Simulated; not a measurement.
**TaN: the effect of functional**

TaN:

```
CELL_PARAMETERS angstrom
2.87802 0.00000 0.00000
-1.43901 2.49244 0.00000
0.00000 0.00000 2.82415
ATOMIC_POSITIONS crystal
Ta 0.00000 0.00000 0.50000
N 0.66667 0.33333 0.00000
```

The cell isn't the ideal one: volume scaled by 0.94.

Alike in all runs:

- Program: an electronic-structure code
- Task: single point
- Potentials or basis: all-electron LAPW, scalar-relativistic
- Basis error allowed: 0.001 eV/atom
- k mesh: 10 × 10 × 9
- Occupations: fermi-dirac, width 0.05 eV
- Spin: no spin polarisation

Problem. One run gave: pressure 19.2 GPa. Which functional did it use?
A. PBEsol
B. r2SCAN
C. LDA

Solution. A.

```tsv
functional	cutoff	pressure (GPa)
LDA	366 eV (chosen from the basis error)	11.8
PBEsol	366 eV (chosen from the basis error)	19.2
r2SCAN	367 eV (chosen from the basis error)	25.0
```

Runs at the PBE level aren't shown here.

Wall times with 2 atoms in the input: LDA single point, 21 s; r2SCAN single point, 36 s; PBEsol single point, 48 s. They ran on one thread of AMD EPYC 7R13 (Zen 3). The times give a sense of scale, and aren't a controlled comparison. The hosts were shared, and the program was a development build.
